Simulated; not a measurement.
# NbN: how the settings move a single-point run

How sensitive is a single-point run of NbN to its settings? A reference run comes first, then one run with altered input.

Computed with an electronic-structure code (reference: DFT, PBE, PAW with the program's default frozen-core files, scalar-relativistic, unless a step's input says otherwise).

## 1. The system as given

Symmetry: Fm-3m, No. 225, cubic system. Conventional cell: a = 4.418 Å, b = 4.418 Å, c = 4.418 Å, α = 90.00°, β = 90.00°, γ = 90.00°. Nb (site symmetry m-3m) has 6 N at 2.21 Å as nearest neighbours. N (site symmetry m-3m) has 6 Nb at 2.21 Å as nearest neighbours.

As a file:

```cif
data_structure
_symmetry_space_group_name_H-M 'P 1'
_symmetry_Int_Tables_number 1
_cell_length_a 3.1240
_cell_length_b 3.1240
_cell_length_c 3.1240
_cell_angle_alpha 60.000
_cell_angle_beta 60.000
_cell_angle_gamma 60.000
_cell_volume 21.56
loop_
_atom_site_label
_atom_site_type_symbol
_atom_site_fract_x
_atom_site_fract_y
_atom_site_fract_z
_atom_site_occupancy
Nb1 Nb 0.50000 0.50000 0.50000 1
N1 N 0.00000 0.00000 0.00000 1
```

## 2. Baseline

input.yaml reads:

```yaml
crystal:
  lattice:
    - [0.0, 2.2090335361, 2.2090335361]
    - [2.2090335361, 0.0, 2.2090335361]
    - [2.2090335361, 2.2090335361, 0.0]
  atoms:
    - { symbol: Nb, position: [0.5, 0.5, 0.5] }
    - { symbol: "N", position: [0.0, 0.0, 0.0] }
kpoints:
  mp_grid: { grid: [13, 13, 13] }
scf:
  occupations: { method: fermi_dirac, width: 0.08 }
hamiltonian:
  xc: pbe
  pseudopotentials: { kind: paw }
output:
  forces: true
  stress: true
  eigenvalues: true
  efg: { contact_densities: true }
```

Run with:

```console
> dft run input.yaml --threads 1 --pin off --max-ram 2048MiB --backend cpu --events-out ev --progress --plain --runs-dir out
```

Excerpt of the output:

```text
[...]
Basis set: ecut = 420 eV, 411 PW (Γ), exchange–correlation on 48×48×48 points (8 copies of the dense FFT grid, shifted against one another)
[...]
k-points: 84 of 2197
[...]
SCF iter   1: F=—  HF=-4938.223637 eV  |F-HF|=—  |Δ(HF+E_count)|=         —  Δρ=2.06e-3  dr2=4.37e-4  ethr=1.77e-3  ⟨swp⟩=5.1  Hψ=12732  notcnv=0  defer=8
[...]
preconditioner: auto → none  [metal: Δε(μ)=0.041 eV  Ē_g=14.833 eV  σ=0.080 eV  W_gap=0.13  n_scr=8 (ndim 8)  ℏωp=25.3 eV  f_vac=0.000  D(μ)=0.82/eV (n_scr^D=8)  sad-step TF]
SCF iter   2: F=—  HF=-4938.223618 eV  |F-HF|=—  |Δ(HF+E_count)|=   1.84e-5  Δρ=1.22e-3  dr2=1.68e-4  ethr=2.43e-6  ⟨swp⟩=2.5  Hψ=2679  notcnv=0  defer=12
[...]
SCF iter   5: F=-4938.223700 eV  HF=-4938.223700 eV  |F-HF|=3.45e-9  |Δ(HF+E_count)|=   2.99e-7  Δρ=7.55e-6  dr2=6.21e-9  ethr=8.35e-10  ⟨swp⟩=2.4  Hψ=1870  notcnv=0  defer=12
SCF iter   6: F=-4938.223700 eV  HF=-4938.223700 eV  |F-HF|=7.12e-10  |Δ(HF+E_count)|=  6.00e-10  Δρ=2.65e-6  dr2=9.06e-10  ethr=3.45e-11  ⟨swp⟩=4.9  Hψ=5082  notcnv=0
[...]
SCF converged after 6 iterations
Free energy (F): -4938.223700 eV
[...]
E sigma→0 (E₀):  -4938.214650 eV
[...]
Fermi energy:    20.228976 eV
[...]
  P = ⅓ Tr σ = 0.7002 GPa (7.002 kbar)
[...]
```

It took 3.9 s on 1 thread of Arm Neoverse V1, shared host.

## 3. Variant: n_extra_bands 4, ecutrho_ratio 9

Changes to input.yaml since step 2:

```diff
@@ -12,2 +12,3 @@
   occupations: { method: fermi_dirac, width: 0.08 }
+  n_extra_bands: 4
 hamiltonian:
@@ -20 +21,3 @@
   efg: { contact_densities: true }
+basis:
+  ecutrho_ratio: 9
```

Run with:

```console
> dft run input.yaml --threads 1 --pin off --max-ram 2048MiB --backend cpu --events-out ev --progress --plain --runs-dir out
```

Standard output, shortened:

```text
scf.n_extra_bands = 4 over 9 filled bands (N_el = 18.0): the run solves 13 bands
Nb: output.efg is read without spin–orbit coupling, which moves field gradients at and beside such atoms by some per cent and up to a factor of two; PAW files take it under magnetization.noncollinear and magnetization.spin_orbit
[...]
Pseudopotentials: kind: paw
Pseudopotential: Nb, paw, valence charge 13, recommended cutoff 420 eV (normal)
Pseudopotential: N, paw, valence charge 5, recommended cutoff 420 eV (normal)
Functional definition: PBE
[...]
Crystal: 2 atoms, lattice volume = 21.559 Å³
Basis set: ecut = 420 eV, 411 PW (Γ), exchange–correlation on 64×64×64 points (8 copies of the dense FFT grid, shifted against one another)
Bands: 13, of which v1, the nominal top of the filled ones, is band 9 counted from 1 (8 counted from 0)
Symmetry: 48 space group operations
Space group: Fm-3m (ITA 225), of the structure as read, at distance tolerance 2.8e-5 Å
k-points: 84 of 2197
[...]
SCF iter   1: F=—  HF=-4938.223518 eV  |F-HF|=—  |Δ(HF+E_count)|=         —  Δρ=2.09e-3  dr2=4.38e-4  ethr=1.77e-3  ⟨swp⟩=5.0  Hψ=5579  notcnv=0
[...]
SCF iter   6: F=-4938.223705 eV  HF=-4938.223705 eV  |F-HF|=2.28e-9  |Δ(HF+E_count)|=   2.29e-9  Δρ=4.73e-6  dr2=2.94e-9  ethr=1.29e-10  ⟨swp⟩=2.0  Hψ=3348  notcnv=0
[...]
SCF converged after 6 iterations
Free energy (F): -4938.223705 eV
[...]
E sigma→0 (E₀):  -4938.214656 eV
Entropy (-TS):   -0.018099 eV (-9.049 meV/atom)
Fermi energy:    20.228961 eV
[...]
--- Forces (eV/Å), atoms counted from 1 ---
  atom   1  Nb     0.00000000    -0.00000000    -0.00000000
  atom   2  N     -0.00000000     0.00000000    -0.00000000
[...]
--- Stress (GPa, compression-positive) ---
        0.700040      -0.000000      -0.000000
       -0.000000       0.700040       0.000000
       -0.000000       0.000000       0.700040
  P = ⅓ Tr σ = 0.7000 GPa (7.000 kbar)
--- PAW observables at the nuclei: V_zz in 10²¹ V/m², potentials from the cell's mean, atoms counted from 1 ---
  atom   1  Nb V_zz =    +0.000000   η = 0.0000   by run symmetry: forbidden
            electrostatic potential = -6145.039249 V   contact ρ = 540901.848330 e/Å³
  atom   2  N  V_zz =    -0.000000   η = 0.0000   by run symmetry: forbidden
            electrostatic potential = -525.795942 V   contact ρ = 1414.501910 e/Å³
--- Band table (eV; the first three rows and the last of 84) ---
  k-point 0: bands = ["-36.1706", "-11.8520", "-11.8520", "-11.8520", "2.7145", "16.9323", "16.9323", "16.9323", "18.2564", "18.2564", "18.2564", "20.0835", "20.0835"]
[...]
```

Wall time 3.5 s (1 thread of Arm Neoverse V1, shared host).

Changing the numerical grids leaves the energy as it was (0.0 meV/atom).

## 4. Comparison

```tsv
run	ending	energy change	pressure (GPa)	gap (eV)	force (eV/Å)	cycles	time
reference	converged	0	0.7	0.00	0.00	6	3.9 s
1: n_extra_bands 4, ecutrho_ratio 9	converged	0.0 meV/atom	0.7	0.00	0.00	6	3.5 s
```

Residual by cycle in the longest SCF loop of each run; runs are numbered as in the table. The quantity is the density residual dr2, in eV.

```tsv
cycle	reference	run 1
1	4.4e-4	4.4e-4
2	1.7e-4	1.6e-4
3	7.4e-6	9.2e-6
4	1.5e-7	2.9e-7
5	6.2e-9	2.3e-8
6	9.1e-10	2.9e-9
```

What this shows: Changing the numerical grids leaves the energy as it was (0.0 meV/atom).
